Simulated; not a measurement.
A 5-atom cell of BaCu2S2 (I4/mmm) from a materials database, relaxed with r2SCAN: it is tetragonal, I4/mmm (No. 139); a = 3.888 Å, c = 12.641 Å in the conventional setting, 19.11 Å³ an atom. Around Ba lie 8 S at 3.27 Å; around Cu lie 4 S at 2.39 Å; around S lie 4 Cu at 2.39 Å and 4 Ba at 3.27 Å. The primitive cell holds 5 atoms in 95.55 Å³. No spin polarisation and no zero-point or thermal motion.

Computed values: PBE gives a gap of 0.52 eV and PBE0 (25 % exact exchange) 2.11 eV; one over PBE's mean ε∞ is 0.101. HSE06 (6×6×6) gives a least gap of 1.44 eV, direct.

What is the density?
The cell holds 1 Ba, 2 Cu, 2 S: M = 1×137.327 + 2×63.546 + 2×32.060 = 328.54 u in V = 95.55 Å³. ρ = 1.66054 × M/V = 1.66054 × 328.54/95.55 = 5.710 g/cm³, for the static r2SCAN lattice.

Taking the gap as linear in the share of unscreened exchange, estimate the gap of the hybrid whose share is 1/ε∞.
The slope is (2.11 − 0.52)/0.25 = 6.36 eV per unit share, so E_g ≈ 0.52 + 6.36 × 0.101 = 1.16 eV. The run with that share gives 1.14 eV (6×6×6 mesh), -0.02 eV from the straight line.

At what wavelength does absorption set in by HSE06, excitons left aside?
λ = 1239.84 eV nm/E: 861 nm for the least gap. That lies in the infrared.

The runs are scalar-relativistic, without spin-orbit coupling.

Time and hardware: 8 timed runs behind this (inputs of 5 atoms) took 8.3 s to 5.8 min of wall time each (median 2.2 min), on 4 threads of Arm Neoverse V1. Among them: PBE band structure, 9.6 s; PBE relaxation, 20 s; r2SCAN relaxation, 41 s; PBE0 single point, 4.8 min; HSE06 single point, 4.9 min. This isn't a like-for-like benchmark. The hosts were shared, and the program was a development build.
